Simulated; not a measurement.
Input and command of a plane-wave DFT calculation:

```yaml
crystal:
  lattice:
    - [0.0, 5.0458588356, 0.0]
    - [5.0458588356, 0.0, 0.0]
    - [0.0, 0.0, -5.0460280698]
  atoms:
    - { symbol: P, position: [0.0, 0.0, 0.5] }
    - { symbol: P, position: [0.0, 0.0, 0.0] }
    - { symbol: As, position: [0.5, 0.0, 0.5] }
    - { symbol: As, position: [0.5, 0.0, 0.0] }
    - { symbol: P, position: [0.0, 0.5, 0.5] }
    - { symbol: P, position: [0.0, 0.5, 0.0] }
    - { symbol: As, position: [0.5, 0.5, 0.5] }
    - { symbol: As, position: [0.5, 0.5, 0.0] }
basis:
  ecutwfc: 420
kpoints:
  mp_grid: { grid: [8, 8, 8] }
hamiltonian:
  xc: pbesol
  dispersion: d3bj
scf:
  occupations: { method: gaussian, width: 0.1 }
output:
  forces: true
  stress: true
  eigenvalues: true
relax:
  adjacent_minimum: "off"
  f_tol: 0.015
  max_steps: 60
  cell: { stress_tol: 0.15 }
```

```bash
dft run input.yaml --threads 1 --pin off --max-ram 2560MiB --backend cpu --events-out ev --progress --plain --runs-dir out
```

Processor: Arm Neoverse V2, 1 thread, on a host shared with other jobs.

Problem. How long does it run, and how much memory does it take?

Solution. About 2.5 min on 1 thread of Arm Neoverse V2, with other jobs on the host, peak memory 0.76 GiB. It solves 48 bands at 125 k points (the mesh reduced by symmetry) with about 2517 plane waves (on the last cell), in 20 SCF iterations over 4 ionic steps.
